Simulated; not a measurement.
SnS (Cmcm) from a database of computed structures (r2SCAN+rVV10 geometry), in the program:

```xyz
4
Lattice="2.0303 -5.7895 0.0000 2.0303 5.7895 0.0000 0.0000 0.0000 4.0646" Properties=species:S:1:pos:R:3 pbc="T T T"
Sn    2.0303   -4.3393    3.0485
Sn    2.0303    4.3393    1.0162
S     2.0303   -1.7651    3.0485
S     2.0303    1.7651    1.0162
```

G0W0@r2SCAN with 708 empty bands, a screening cutoff of 220 eV and a 4×4×4 mesh (PAW, contour deformation) gives 0.915 eV over the mesh points, from an r2SCAN gap of 0.550 eV; it sums over 728 bands with 691 plane waves in the screening and a wave cutoff of 500 eV. No extrapolation in bands, cutoff or mesh was made for G0W0. Spin-unpolarised throughout; all numbers are computed.

Question: Estimate the gap with starting point HSE06.

Answer: 1.000 eV (+0.085 eV), from a Kohn-Sham gap of 0.799 eV.

Question: Estimate the gap with empty bands 285, screening cutoff 120 eV.

Answer: 0.827 eV (-0.088 eV), from a Kohn-Sham gap of 0.550 eV.

Question: Another run gave a Kohn-Sham gap of 0.550 eV and a G0W0 gap of 0.942 eV, summing over 1320 bands with 1151 plane waves in the screening and a wave cutoff of 500 eV. What was changed?

Answer: Empty bands 1300, screening cutoff 300 eV. The counts of bands and plane waves show it.

Question: Estimate the gap with starting point PBE.

Answer: 0.816 eV (-0.099 eV), from a Kohn-Sham gap of 0.429 eV.

No spin-orbit coupling is included; it can move band edges with weight on the heavy atoms by tenths of an eV.

Run times: 5 timed runs behind this (inputs of 4 atoms) took 55 s to 4.7 min of wall time each (median 92 s), on one NVIDIA H100 GPU, with 4 threads of AMD EPYC 7R13 (Zen 3). The hosts were shared with other jobs. The program was a development build.
